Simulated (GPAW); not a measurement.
# SrAl2Si2 (P-3m1) in GPAW: relaxation of cell and atoms with PBEsol+D3

Aim: the relaxation of cell and atoms of SrAl2Si2 with PBEsol+D3.

All numbers are computed with GPAW 26.7.0; they aren't measurements. Logs are shortened: lines on timing, memory, paths and dates and some standing lists are left out, and cuts for length are marked. The log counts tension as positive stress, the text compression.

**1. The crystal as given**

The structure is trigonal, space group P-3m1 (No. 164). The conventional cell has a = 4.190 Å, b = 4.190 Å, c = 7.439 Å, α = 90.00°, β = 90.00°, γ = 120.00°. Sr (site symmetry -3m) is surrounded by 6 Si at 3.18 Å. Si (site symmetry 3m) is surrounded by 4 Al at 2.53 to 2.57 Å. Al (site symmetry 3m) has 4 Si at 2.53 to 2.57 Å as nearest neighbours.

The cell is a database's computed one.

**2. Relaxation of cell and atoms, PBEsol+D3, target pressure -2 GPa, at which the enthalpy is minimised**

Contents of run.py:

```python
from ase.calculators.mixing import SumCalculator
from ase.filters import FrechetCellFilter
from ase.io import write
from ase.optimize import FIRE
from ase.spacegroup import crystal
from ase.units import GPa
from dftd3.ase import DFTD3
from gpaw import GPAW, PW, setup_paths

setup_paths.insert(0, '.')

# Sr 1a
# Si 2d
# Al 2d
atoms = crystal(['Sr', 'Si', 'Al'],
                basis=[[0.0, 0.0, 0.0],
                       [0.3333333333, 0.6666666667, 0.27806265],
                       [0.3333333333, 0.6666666667, 0.62409557]],
                spacegroup=164, setting=1,  # P-3m1
                cellpar=[4.19038511, 4.19038511, 7.43921561, 90.0, 90.0, 120.0],
                primitive_cell=True)

calc = GPAW(mode=PW(600),
            xc='PBEsol',
            kpts={'size': (5, 5, 3), 'gamma': True},
            occupations={'name': 'fermi-dirac', 'width': 0.05},
            nbands=24,
            convergence={'density': 1e-05, 'energy': 1e-05},
            maxiter=150,
            txt='gpaw.txt')
atoms.calc = SumCalculator([calc, DFTD3(method='pbesol', damping='d3zero')])
opt = FIRE(FrechetCellFilter(atoms, scalar_pressure=-2 * GPa), trajectory='relax.traj', logfile='-')
done = opt.run(fmax=0.02, steps=60)
calc.write('gs.gpw')
write('result.traj', atoms)
print('Converged:', done)
print('Cell:', atoms.cell.cellpar().round(4))
print('Volume:', round(atoms.get_volume(), 4))
print(atoms.get_scaled_positions().round(5))
```

Potentials or basis: PAW data sets generated in the run's folder for this functional, pw.

The run is started by

```
> gpaw-setup -f PBEsol Al Si Sr
> OMP_NUM_THREADS=1 python run.py
```

gpaw.txt:

```text
__  _  _
 | _ |_)|_||  |
 |__||  | ||/\| - 26.7.0

Input parameters:
  mode=PW(ecut=600.0),
  convergence={'density': 1e-05, 'energy': 1e-05},
  kpts=MonkhorstPack(size=(5, 5, 3), gamma=True),
  maxiter=150,
  nbands=24,
  occupations=Occupations(name='fermi-dirac', width=0.05),
  xc=XC(name='PBEsol')

Diagonalizing LCAO Hamiltonian
Converting LCAO to pw mode

         Al  Si

         Si  Al

       Sr

Atoms  # Å, Bohr magnetons
|   | symbol |         x |        y |        z |    initial magnetic moments |
|---|--------|-----------|----------|----------|-----------------------------|
| 0 |     Sr |  0.000000 | 0.000000 | 0.000000 | ( 0.0000,  0.0000,  0.0000) |
| 1 |     Si | -0.000000 | 2.419320 | 2.068568 | ( 0.0000,  0.0000,  0.0000) |
| 2 |     Si |  2.095193 | 1.209660 | 5.370648 | ( 0.0000,  0.0000,  0.0000) |
| 3 |     Al | -0.000000 | 2.419320 | 4.642782 | ( 0.0000,  0.0000,  0.0000) |
| 4 |     Al |  2.095193 | 1.209660 | 2.796434 | ( 0.0000,  0.0000,  0.0000) |

Unit cell  # Å
| periodic |         x |        y |        z |  lengths |     angles |
|----------|-----------|----------|----------|----------|------------|
|      yes |  4.190385 | 0.000000 | 0.000000 | 4.190385 |  90.000000 |
|      yes | -2.095193 | 3.628980 | 0.000000 | 4.190385 |  90.000000 |
|      yes |  0.000000 | 0.000000 | 7.439216 | 7.439216 | 120.000000 |

Number of symmetries: 12
Symmetry operations  # r_c * U_cc + t_c -> r_c
|    | kind |            matrix            |
|----|------|------------------------------|
|  0 |  σ   |  1, 1, 0,  0,-1, 0,  0, 0, 1 |
|  1 |  S6  |  1, 1, 0, -1, 0, 0,  0, 0,-1 |
|  2 |  E   |  1, 0, 0,  0, 1, 0,  0, 0, 1 |
|  3 |  C2  |  1, 0, 0, -1,-1, 0,  0, 0,-1 |
|  4 |  C2  |  0, 1, 0,  1, 0, 0,  0, 0,-1 |
|  5 |  C3  |  0, 1, 0, -1,-1, 0,  0, 0, 1 |
|  6 |  S6  |  0,-1, 0,  1, 1, 0,  0, 0,-1 |
|  7 |  σ   |  0,-1, 0, -1, 0, 0,  0, 0, 1 |
|  8 |  σ   | -1, 0, 0,  1, 1, 0,  0, 0, 1 |
[... 239 lines left out ...]
       Sr

Atoms  # Å, Bohr magnetons
|   | symbol |         x |        y |        z |    initial magnetic moments |
|---|--------|-----------|----------|----------|-----------------------------|
| 0 |     Sr |  0.000000 | 0.000000 | 0.000000 | ( 0.0000,  0.0000,  0.0000) |
| 1 |     Si | -0.000000 | 2.419603 | 2.067111 | ( 0.0000,  0.0000,  0.0000) |
| 2 |     Si |  2.095437 | 1.209801 | 5.371087 | ( 0.0000,  0.0000,  0.0000) |
| 3 |     Al | -0.000000 | 2.419603 | 4.641933 | ( 0.0000,  0.0000,  0.0000) |
| 4 |     Al |  2.095437 | 1.209801 | 2.796264 | ( 0.0000,  0.0000,  0.0000) |
[... 257 lines left out ...]
       Sr

Atoms  # Å, Bohr magnetons
|   | symbol |         x |        y |        z |    initial magnetic moments |
|---|--------|-----------|----------|----------|-----------------------------|
| 0 |     Sr |  0.000000 | 0.000000 | 0.000000 | ( 0.0000,  0.0000,  0.0000) |
| 1 |     Si | -0.000000 | 2.420152 | 2.064280 | ( 0.0000,  0.0000,  0.0000) |
| 2 |     Si |  2.095914 | 1.210076 | 5.371847 | ( 0.0000,  0.0000,  0.0000) |
| 3 |     Al | -0.000000 | 2.420152 | 4.640223 | ( 0.0000,  0.0000,  0.0000) |
| 4 |     Al |  2.095914 | 1.210076 | 2.795904 | ( 0.0000,  0.0000,  0.0000) |
[... 258 lines left out ...]
       Sr

Atoms  # Å, Bohr magnetons
|   | symbol |         x |        y |        z |    initial magnetic moments |
|---|--------|-----------|----------|----------|-----------------------------|
| 0 |     Sr |  0.000000 | 0.000000 | 0.000000 | ( 0.0000,  0.0000,  0.0000) |
| 1 |     Si | -0.000000 | 2.420940 | 2.060237 | ( 0.0000,  0.0000,  0.0000) |
| 2 |     Si |  2.096595 | 1.210470 | 5.372686 | ( 0.0000,  0.0000,  0.0000) |
| 3 |     Al | -0.000000 | 2.420940 | 4.637618 | ( 0.0000,  0.0000,  0.0000) |
| 4 |     Al |  2.096595 | 1.210470 | 2.795305 | ( 0.0000,  0.0000,  0.0000) |
[... 2939 lines left out ...]
       Sr

Atoms  # Å, Bohr magnetons
|   | symbol |         x |         y |         z |    initial magnetic moments |
|---|--------|-----------|-----------|-----------|-----------------------------|
| 0 |     Sr | -0.000000 | -0.000000 | -0.000000 | ( 0.0000,  0.0000,  0.0000) |
| 1 |     Si | -0.000000 |  2.427946 |  2.024382 | ( 0.0000,  0.0000,  0.0000) |
| 2 |     Si |  2.102663 |  1.213973 |  5.343312 | ( 0.0000,  0.0000,  0.0000) |
| 3 |     Al | -0.000000 |  2.427946 |  4.595866 | ( 0.0000,  0.0000,  0.0000) |
| 4 |     Al |  2.102663 |  1.213973 |  2.771829 | ( 0.0000,  0.0000,  0.0000) |
[... 258 lines left out ...]
       Sr

Atoms  # Å, Bohr magnetons
|   | symbol |         x |         y |         z |    initial magnetic moments |
|---|--------|-----------|-----------|-----------|-----------------------------|
| 0 |     Sr | -0.000000 | -0.000000 | -0.000000 | ( 0.0000,  0.0000,  0.0000) |
| 1 |     Si | -0.000000 |  2.427822 |  2.024933 | ( 0.0000,  0.0000,  0.0000) |
| 2 |     Si |  2.102555 |  1.213911 |  5.342983 | ( 0.0000,  0.0000,  0.0000) |
| 3 |     Al | -0.000000 |  2.427822 |  4.596706 | ( 0.0000,  0.0000,  0.0000) |
| 4 |     Al |  2.102555 |  1.213911 |  2.771211 | ( 0.0000,  0.0000,  0.0000) |
[... 258 lines left out ...]
       Sr

Atoms  # Å, Bohr magnetons
|   | symbol |         x |         y |         z |    initial magnetic moments |
|---|--------|-----------|-----------|-----------|-----------------------------|
| 0 |     Sr | -0.000000 | -0.000000 | -0.000000 | ( 0.0000,  0.0000,  0.0000) |
| 1 |     Si | -0.000000 |  2.427683 |  2.025563 | ( 0.0000,  0.0000,  0.0000) |
| 2 |     Si |  2.102435 |  1.213841 |  5.342625 | ( 0.0000,  0.0000,  0.0000) |
| 3 |     Al | -0.000000 |  2.427683 |  4.597680 | ( 0.0000,  0.0000,  0.0000) |
| 4 |     Al |  2.102435 |  1.213841 |  2.770508 | ( 0.0000,  0.0000,  0.0000) |
[... 242 lines left out ...]
Forces  # eV/Ang
|        x |        y |        z |
|----------|----------|----------|
|  0.00000 |  0.00000 |  0.00000 |  # Sr   0
|  0.00000 | -0.00000 |  0.01951 |  # Si   1
| -0.00000 |  0.00000 | -0.01951 |  # Si   2
|  0.00000 | -0.00000 |  0.07690 |  # Al   3
| -0.00000 |  0.00000 | -0.07690 |  # Al   4

# Writing to gs.gpw (mode='')
```

It took 2.4 min on 1 thread of INTEL XEON PLATINUM 8581C at 2.10GHz (Emerald Rapids), shared host; peak memory 0.28 GiB.

Results:

```yaml
Free_energy: -23.7028 eV
Relaxed_volume: 22.56 Å³/atom
Relaxed_cell: a = 4.205 Å, b = 4.205 Å, c = 7.368 Å, α = 90.00°, β = 90.00°, γ = 120.00°
Space_group_after_relaxing_to_0.05_Å: P-3m1 (No. 164)
Energy_change_on_relaxing_the_enthalpy_is_what_falls: -1.7 meV/atom
Ionic_steps: 17
Pressure_after_relaxing: -2.0 GPa
Largest_force_after_relaxing: 0.019 eV/Å
Band_gap_on_the_k_mesh: none (metal or under the smearing width)
Dispersion_energy_per_atom: -0.148 eV
```

Forces in eV/Å, atoms in the order of the input:
```
Sr   0.000  0.000  0.000
Si   0.000  0.000  0.012
Si   0.000  0.000 -0.012
Al   0.000  0.000  0.019
Al   0.000  0.000 -0.019
```

Stress tensor (GPa, compression positive):
```
-2.04  0.00  0.00
 0.00 -2.04  0.00
 0.00  0.00 -1.96
```

The path:
| step | energy change (eV) | largest force (eV/Å) | pressure (GPa) | volume (Å³) |
| --- | --- | --- | --- | --- |
| 1 | 0.0000 | 0.1174 | -1.89 | 113.13 |
| 2 | -0.0003 | 0.1085 | -1.91 | 113.14 |
| 3 | -0.0007 | 0.0912 | -1.94 | 113.16 |
| 4 | -0.0013 | 0.0676 | -1.99 | 113.18 |
| 5 | -0.0018 | 0.0400 | -2.05 | 113.21 |
| 6 | -0.0023 | 0.0118 | -2.10 | 113.22 |
| 7 | -0.0028 | 0.0131 | -2.14 | 113.21 |
| 8 | -0.0035 | 0.0306 | -2.16 | 113.18 |
| 9 | -0.0046 | 0.0395 | -2.15 | 113.11 |
| 10 | -0.0060 | 0.0377 | -2.12 | 113.00 |
| 11 | -0.0078 | 0.0355 | -2.05 | 112.86 |
| 12 | -0.0079 | 0.0347 | -2.04 | 112.86 |
| 13 | -0.0080 | 0.0330 | -2.04 | 112.85 |
| 14 | -0.0081 | 0.0306 | -2.04 | 112.85 |
| 15 | -0.0082 | 0.0274 | -2.03 | 112.84 |
| 16 | -0.0084 | 0.0236 | -2.02 | 112.83 |
| 17 | -0.0086 | 0.0191 | -2.01 | 112.82 |

Final structure:
```cif
data_structure
_symmetry_space_group_name_H-M 'P 1'
_symmetry_Int_Tables_number 1
_cell_length_a 4.2049
_cell_length_b 4.2049
_cell_length_c 7.3682
_cell_angle_alpha 90.000
_cell_angle_beta 90.000
_cell_angle_gamma 120.000
_cell_volume 112.82
loop_
_atom_site_label
_atom_site_type_symbol
_atom_site_fract_x
_atom_site_fract_y
_atom_site_fract_z
_atom_site_occupancy
Sr1 Sr 0.00000 0.00000 0.00000 1
Si1 Si 0.33333 0.66667 0.27491 1
Si2 Si 0.66667 0.33333 0.72509 1
Al1 Al 0.33333 0.66667 0.62399 1
Al2 Al 0.66667 0.33333 0.37601 1
```

Levels at points of the mesh, in eV from the Fermi level:
| k point | band 8 | band 9 | band 10 | band 11 | band 12 | band 13 | band 14 | band 15 | band 16 | band 17 |
| --- | --- | --- | --- | --- | --- | --- | --- | --- | --- | --- |
| (0.00, 0.00, 0.00) | -1.19 | -1.19 | -0.07 | 0.41 | 0.41 | 0.95 | 1.31 | 2.39 | 2.39 | 2.75 |

Caveat: the real-space grid changes only in steps as the cell moves; pairwise dispersion overbinds metals, which lowers pressure and volume.
